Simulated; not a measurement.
**NiS: checking an input**

NiS is taken in the coordinates of a database entry, unrelaxed (space group R3m), 6 atoms in the cell. Forces or pressure are large there, so the entry is far from the computed equilibrium and may be faulty or of a sample under other conditions. Source: COD entry 1011038, which need not be the ambient phase.

These are results of DFT, PBE, PAW, plane waves, scalar-relativistic in a development build ahead of 0.2.0, not measurements.

```yaml
crystal:
  lattice:
    - [4.79857516, 2.77045866, 1.05254195]
    - [-4.79857516, 2.77045866, 1.05254195]
    - [0.0, -5.54091733, 1.05254195]
  atoms:
    - { symbol: Ni, position: [0.0, 0.67, 0.0] }
    - { symbol: Ni, position: [0.67, 0.0, 0.0] }
    - { symbol: Ni, position: [0.0, 0.0, 0.67] }
    - { symbol: S, position: [0.57, 0.3, 0.3] }
    - { symbol: S, position: [0.3, 0.3, 0.57] }
    - { symbol: S, position: [0.3, 0.57, 0.3] }
hamiltonian:
  xc: pbe
  pseudopotentials: { kind: paw }
basis:
  ecutwfc: 420
kpoints:
  mp_grid: { grid: [6, 6, 6] }
scf:
  occupations: { method: fermi_dirac, width: 0.1 }
  lower_state_search: "off"
  mixing: { beta: -0.3 }
output:
  forces: true
  stress: true
```

Spin is off, though the compound may be magnetic.

Command:
```sh
dft run input.yaml --threads 2 --pin off --max-ram 5120MiB --backend cpu --events-out ev --progress --plain --runs-dir out
```

Machine: 2 threads of Arm Neoverse V1 (shared host).

**Question.** Does the program run this input?

**Answer.** No, it refuses it: invalid value for `scf.mixing.beta`: must be finite and in (0, 1]; got -0.3

**Question.** What has to change?

**Answer.** The fault: negative β. The mixing step has to be positive. Without it the same cell converges in 8 iterations, with no gap on the k-mesh.
